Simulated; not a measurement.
# Turning moments in MnAu$_{2}$

MnAu$_{2}$ is taken in the coordinates of a database entry, unrelaxed (space group I4/mmm, primitive cell doubled), 6 atoms in the cell. Forces or pressure are large there, so the entry is far from the computed equilibrium and may be faulty or of a sample under other conditions. Source: COD entry 2310083; the sample's temperature and pressure aren't taken into account, and it need not be the stable phase.

```yaml
crystal:
  lattice:
    - [-1.68150, 1.68150, 4.29600]
    - [1.68150, -1.68150, 4.29600]
    - [3.36300, 3.36300, -8.59200]
  atoms:
    - { symbol: Mn, position: [0.00000, 0.00000, 0.00000] }
    - { symbol: Mn, position: [0.00000, 0.00000, 0.50000] }
    - { symbol: Au, position: [0.35000, 0.35000, 0.00000] }
    - { symbol: Au, position: [0.35000, 0.35000, 0.50000] }
    - { symbol: Au, position: [0.65000, 0.65000, 0.00000] }
    - { symbol: Au, position: [0.65000, 0.65000, 0.50000] }
```

Atoms are numbered from 1 in the order listed.

Theory: DFT, PBE, PAW, plane waves, scalar-relativistic.

- Plane-wave cutoff: 420 eV
- k-point mesh: 4×4×3 (Γ-centred)
- Occupations: Gaussian smearing, 0.1 eV
- Valence electrons: 106

Site moments are integrals over atomic spheres and don't add up to the total.

The mesh has less symmetry than the lattice, which lowers the symmetry of the run.

Spins are non-collinear (multicollinear form of the functional); moments are vectors (x, y, z) in μB. Without spin–orbit coupling a common rotation of all moments costs nothing, so only their relative directions matter.

A converged state need not be the lowest one of the cell; “lowest” counts the 8 runs made.

The run was started with:
```sh
dft run input.yaml --threads 4 --pin off --max-ram 9216MiB --backend cpu --events-out ev --progress --plain --runs-dir out
```

Machine: 4 threads of Arm Neoverse V2 (shared host).

A converged run took 17 to 53 s.

| starting vectors | settings | outcome | final moments | F − F(lowest) (meV/atom) |
| --- | --- | --- | --- | --- |
| Mn1 (0.00, 0.00, 4.50), Mn2 (0.00, 0.00, 4.50) | parallel moments along z | converged in 15 iterations | Mn1 (0.00, 0.00, 3.78), Mn2 (0.00, 0.00, 3.78), Au3 (0.00, 0.00, 0.08), Au4 (0.00, 0.00, 0.08), Au5 (0.00, 0.00, 0.08), Au6 (0.00, 0.00, 0.08) μB (all parallel), no gap | 0.0 |
| Mn1 (0.00, 0.00, 4.50), Mn2 (0.00, 0.00, -4.50) | opposed moments +- along z | converged in 14 iterations | Mn1 (0.00, 0.00, 3.79), Mn2 (0.00, 0.00, -3.79) μB (collinear, opposed), no gap | 73.2 |
| Mn1 (0.00, 0.00, 4.50), Mn2 (4.50, 0.00, 0.00) | two moments 90 degrees apart | converged in 37 iterations | Mn1 (2.67, 0.00, 2.67), Mn2 (2.67, 0.00, 2.67), Au3 (0.05, 0.00, 0.05), Au4 (0.05, 0.00, 0.05), Au5 (0.05, 0.00, 0.05), Au6 (0.05, 0.00, 0.05) μB (all parallel), no gap | 0.0 |
| Mn1 (-1.66, 1.99, 3.68), Mn2 (-0.85, 4.33, 0.87) | moments in random directions | converged in 22 iterations | Mn1 (-1.16, 2.92, 2.10), Mn2 (-1.16, 2.92, 2.10), Au3 (-0.02, 0.06, 0.04), Au4 (-0.02, 0.06, 0.04), Au5 (-0.02, 0.06, 0.04), Au6 (-0.02, 0.06, 0.04) μB (all parallel), no gap | 0.0 |
| Mn1 (2.58, 0.00, 3.69), Mn2 (2.58, 0.00, -3.69) | moments +- canted by 35 degrees | converged in 30 iterations | Mn1 (3.78, 0.00, 0.00), Mn2 (3.78, 0.00, 0.00), Au3 (0.08, 0.00, 0.00), Au4 (0.08, 0.00, 0.00), Au5 (0.08, 0.00, 0.00), Au6 (0.08, 0.00, 0.00) μB (all parallel), no gap | 0.0 |
| Mn1 (3.17, -0.81, -3.09), Mn2 (3.08, 3.19, 0.73) | moments in random directions | converged in 45 iterations | Mn1 (3.33, 1.27, -1.26), Mn2 (3.33, 1.27, -1.25), Au3 (0.07, 0.03, -0.03), Au4 (0.07, 0.03, -0.03), Au5 (0.07, 0.03, -0.03), Au6 (0.07, 0.03, -0.03) μB (all parallel), no gap | 0.0 |
| Mn1 (3.45, 0.00, 2.89), Mn2 (-3.45, 0.00, 2.89) | parallel moments fanned out by 50 degrees | converged in 37 iterations | Mn1 (0.00, 0.00, 3.78), Mn2 (0.00, 0.00, 3.78), Au3 (0.00, 0.00, 0.08), Au4 (0.00, 0.00, 0.08), Au5 (0.00, 0.00, 0.08), Au6 (0.00, 0.00, 0.08) μB (all parallel), no gap | 0.0 |
| Mn1 (-3.40, -2.15, -2.02), Mn2 (-3.58, -2.30, -1.45) | moments in random directions, preconditioner LDOS | converged in 16 iterations | Mn1 (-2.94, -1.87, -1.46), Mn2 (-2.94, -1.87, -1.46), Au3 (-0.06, -0.04, -0.03), Au4 (-0.06, -0.04, -0.03), Au5 (-0.06, -0.04, -0.03), Au6 (-0.06, -0.04, -0.03) μB (all parallel), no gap | 0.0 |

The ends span 73.2 meV/atom.
